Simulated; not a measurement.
**How much do the gradients of NaMgH4SO6F depend on the method?**

Cell: a COD entry, its atoms then relaxed with PBE in this cell.

Space group P2_1/m (No. 11); a = 5.7340, b = 7.2140, c = 7.2020 Å, β = 113.23°.

| site | Wyckoff | site symmetry | x | y | z |
| --- | --- | --- | --- | --- | --- |
| Na | 2e | m | 0.6273 | 0.7500 | 0.1937 |
| Mg | 2a | -1 | 0.0000 | 0.0000 | 0.0000 |
| H5 | 4f | 1 | 0.3025 | 0.5952 | 0.3763 |
| H9 | 4f | 1 | 0.4290 | 0.4283 | 0.3082 |
| S | 2e | m | 0.8484 | 0.2500 | 0.3075 |
| O15 | 4f | 1 | 0.7949 | 0.4185 | 0.1752 |
| O19 | 2e | m | 0.6572 | 0.2500 | 0.4070 |
| O21 | 2e | m | 0.1075 | 0.2500 | 0.4625 |
| O23 | 4f | 1 | 0.3296 | 0.5437 | 0.2598 |
| F | 2e | m | 0.8815 | 0.7500 | 0.0190 |

One atom of each set is listed.

First run. The numbers come from a DFT calculation (PBE, plane waves and PAW, scalar-relativistic, 420 eV cutoff, Γ-centred 4×3×3 k-points, Fermi–Dirac smearing 0.02 eV).

```csv
site,V_zz (10²¹ V/m²),η
Na,-0.83,0.44
Mg,-1.05,0.85
H5,3.45,0.13
H9,3.21,0.13
S,-1.92,0.61
O15,13.85,0.15
O19,13.58,0.06
O21,13.17,0.05
O23,-13.15,0.80
F,3.55,0.68
```

Second run. The same atoms and settings, except that the functional is r2SCAN and the cutoff is 500 eV.

Question: Given the first result, estimate the second.

Answer: 

```
site    V_zz     η  change of V_zz
  Na   -0.87  0.43           -0.04
  Mg   -1.07  0.81           -0.02
  H5    3.36  0.13           -0.09
  H9    3.11  0.14           -0.10
   S   -2.02  0.59           -0.10
 O15   14.29  0.14           +0.44
 O19   14.12  0.05           +0.54
 O21   13.59  0.05           +0.42
 O23  -13.53  0.79           -0.38
   F    3.33  0.66           -0.22
```

The largest change of V_zz is on O19, from 13.58 to 14.12. In per cent, |V_zz| changes by +5 on Na, +2 on Mg, -3 on H, +5 on S, +3 to +4 on O, -6 on F (all sites that start above 0.5).

The lattice is static: at room temperature water may turn and average the couplings of its hydrogen. The entry's hydrogen positions were far off; the other atoms hardly move on relaxation.
For the second run: The largest force is 0.7 eV/Å, so the atoms aren't at the calculated equilibrium and relaxing them would move these values.

Timing: of two timed runs behind this (inputs of 28 atoms), the shorter took 93 s of wall time and the longer 3.1 min, on one thread of Arm Neoverse V1. Launch command: `dft run input.yaml --threads 1 --pin off --max-ram 3072MiB --backend cpu --events-out ev --progress --plain --runs-dir out`. The hosts were shared, and the program was a development build.
